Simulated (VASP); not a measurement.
HO:

```
H O
1.0
     4.06000    0.00000    0.00000
     0.00000    4.06000    0.00000
     0.00000    0.00000    8.00000
H O
8 8
Direct
  0.95270 0.28380 0.13170
  0.21620 0.45270 0.38170
  0.04730 0.71620 0.63170
  0.78380 0.54730 0.88170
  0.45270 0.21620 0.61830
  0.71620 0.04730 0.36830
  0.54730 0.78380 0.11830
  0.28380 0.95270 0.86830
  0.07310 0.16700 0.22130
  0.33300 0.57310 0.47130
  0.92690 0.83300 0.72130
  0.66700 0.42690 0.97130
  0.57310 0.33300 0.52870
  0.83300 0.92690 0.27870
  0.42690 0.66700 0.02870
  0.16700 0.07310 0.77870
```

- Program: VASP 6.6.1
- Task: relaxation of cell and atoms
- Functional: PBE
- Potentials or basis: VASP PAW PBE potentials, release 64 (H, O)
- Cutoff: 520 eV
- k mesh: 7 × 7 × 4
- Occupations: gaussian, width 0.1 eV
- Spin: no spin polarisation

At the start: pressure 1.9 GPa; volume 8.24 Å³/atom.

Task: How do energy, volume and symmetry change on relaxing?

Result: Over 46 steps the energy falls by 8.3 meV/atom and the volume is 8.40 Å³/atom (+2.0 %); space group P4_12_12 (No. 92, to 0.05 Å).

Step by step:
```csv
step,energy change (eV),largest force (eV/Å),pressure (GPa),volume (Å³)
1,0.0000,0.5014,1.89,131.87
3,-0.0300,0.1949,-0.35,132.40
5,-0.0343,0.0967,-0.53,132.32
7,-0.0562,0.1415,0.17,130.41
9,-0.0731,0.1802,1.18,127.45
11,-0.0784,0.2020,0.53,126.99
13,-0.0885,0.1408,0.27,126.86
15,-0.0914,0.1880,0.04,126.73
17,-0.0972,0.1005,0.54,126.66
19,-0.1072,0.1060,0.19,127.50
21,-0.1148,0.2170,-0.26,128.87
23,-0.1226,0.0763,0.12,129.64
25,-0.1234,0.0836,0.29,129.97
27,-0.1250,0.0426,0.43,130.31
29,-0.1271,0.0675,0.56,131.06
31,-0.1312,0.0775,-0.17,133.25
33,-0.1323,0.0448,0.00,133.82
35,-0.1326,0.0225,0.11,134.00
37,-0.1329,0.0296,-0.11,134.33
39,-0.1331,0.0217,-0.07,134.45
41,-0.1333,0.0206,0.03,134.48
43,-0.1334,0.0149,-0.06,134.51
45,-0.1334,0.0153,-0.03,134.49
46,-0.1335,0.0078,0.01,134.47
```

Final structure:
```xyz
16
Lattice="4.1820 0.0000 0.0000 0.0000 4.1820 0.0000 0.0000 0.0000 7.6885" Properties=species:S:1:pos:R:3 pbc="T T T"
H     3.8516    1.2822    0.9578
H     0.8088    1.7606    2.8799
H     0.3304    2.8998    4.8021
H     3.3732    2.4215    6.7242
H     1.7606    0.8088    4.8085
H     2.8998    0.3304    2.8864
H     2.4215    3.3732    0.9643
H     1.2822    3.8516    6.7306
O     0.1841    0.7928    1.6786
O     1.2982    2.2752    3.6007
O     3.9979    3.3892    5.5228
O     2.8839    1.9069    7.4449
O     2.2752    1.2982    4.0878
O     3.3892    3.9979    2.1657
O     1.9069    2.8839    0.2436
O     0.7928    0.1841    6.0099
```

Time and hardware: the PBE cell relaxation behind this (16 atoms in its input) took 18 min on 4 MPI ranks of Intel Xeon Platinum 8259CL (Skylake/Cascade Lake). The command was `mpirun -np 4 vasp_std > vasp.out`. The host was shared with other jobs.
